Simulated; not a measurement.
## Ti3C2 on a mismatched substrate

Theory: DFT PBEsol, scalar-relativistic, plane waves, PAW. Settings: 420 eV cutoff, 12×12×4 k-mesh, Gaussian smearing of 0.10 eV, no spin polarisation.

The relaxed crystal:

```
CELL_PARAMETERS angstrom
3.04209 0.00000 0.00000
-1.52104 2.63453 0.00000
0.00000 0.00000 14.98465
ATOMIC_POSITIONS crystal
Ti 0.33333 0.66667 0.84379
Ti 0.66667 0.33333 0.34379
Ti 0.66667 0.33333 0.15621
Ti 0.33333 0.66667 0.65621
Ti 0.00000 0.00000 0.00000
Ti 0.00000 0.00000 0.50000
C 0.66667 0.33333 0.91438
C 0.33333 0.66667 0.41438
C 0.66667 0.33333 0.58562
C 0.33333 0.66667 0.08562
```

The a-b plane is strained alike in both directions, as on a substrate, while c and the atoms relax within the symmetry that the strain leaves. Stress is positive in compression; energies are free energies at the smearing used, per atom. In a metal the modulus and the response of c depend on the k mesh and the smearing, and in simple metals such as Al they can be off by tens of per cent.

| strain (%) | c (Å) | σ in plane (GPa) | ΔE (meV/atom) |
| --- | --- | --- | --- |
| -4.0 | 15.1711 | 19.95 | 56.21 |
| -2.0 | 15.0691 | 9.35 | 13.66 |
| +0.0 | 14.9847 | -0.02 | 0.00 |
| +2.0 | 14.9022 | -8.32 | 12.96 |
| +4.0 | 14.8287 | -15.23 | 49.39 |

Problem. Get the biaxial modulus twice, from the stresses and from the energies of the innermost pair.

Solution. From stress: M = −Δσ/Δε = (9.35 − (-8.32)) / 0.040 = 442 GPa. Two in-plane directions each store σε/2, so the energy density is Mε²: M = (mean ΔE)/(V ε²) = 13.31 meV / (12.009 Å³ × 0.020²) × 0.16022 GPa Å³/meV = 444 GPa. The two agree.

Problem. How well does Mε², with M from the stresses, predict the outermost points?

Solution. 53.0 meV predicted against 56.2 computed at -4.0 %; 53.0 meV predicted against 49.4 computed at +4.0 %. Compression costs more than stretching, the usual sign of bonds that stiffen as they shorten.

Problem. How does c respond, and up to what thickness can a film with 1 % or 2 % misfit stay coherent on a thick substrate?

Solution. c answers with ε_c = −0.28 ε. In an isotropic solid that ratio is 2ν/(1 − ν), so ν = r/(2 + r) = 0.12. A film of thickness h stores Mε²h per area, 44.2 mJ/m² per nm at 1 %. The Matthews–Blakeslee balance for pure edge misfit dislocations, h = b/(8πf(1 + ν)) × (ln(h/b) + 1), with b taken as the in-plane vector a = 3.04 Å, solved by iteration, gives 3.8 nm at f = 1 % and 1.3 nm at 2 %. This is an isotropic estimate in which the moduli cancel; the real Burgers vector, glide system, anisotropy and slow kinetics can shift it by a factor of a few, mostly upward.

Wall time of the runs with 10 atoms in the input, where recorded: PBEsol single point, 5.8 s; PBEsol cell relaxation (4 runs), 36 to 59 s each. They ran on 2 threads of Intel Xeon 6975P-C (Granite Rapids). Launch command: `dft run input.yaml --threads 2 --pin off --max-ram 5120MiB --backend cpu --events-out ev --progress --plain --runs-dir out`. The times give a sense of scale, and aren't a controlled comparison. The hosts were shared, so the times are rough. The program was a development build.
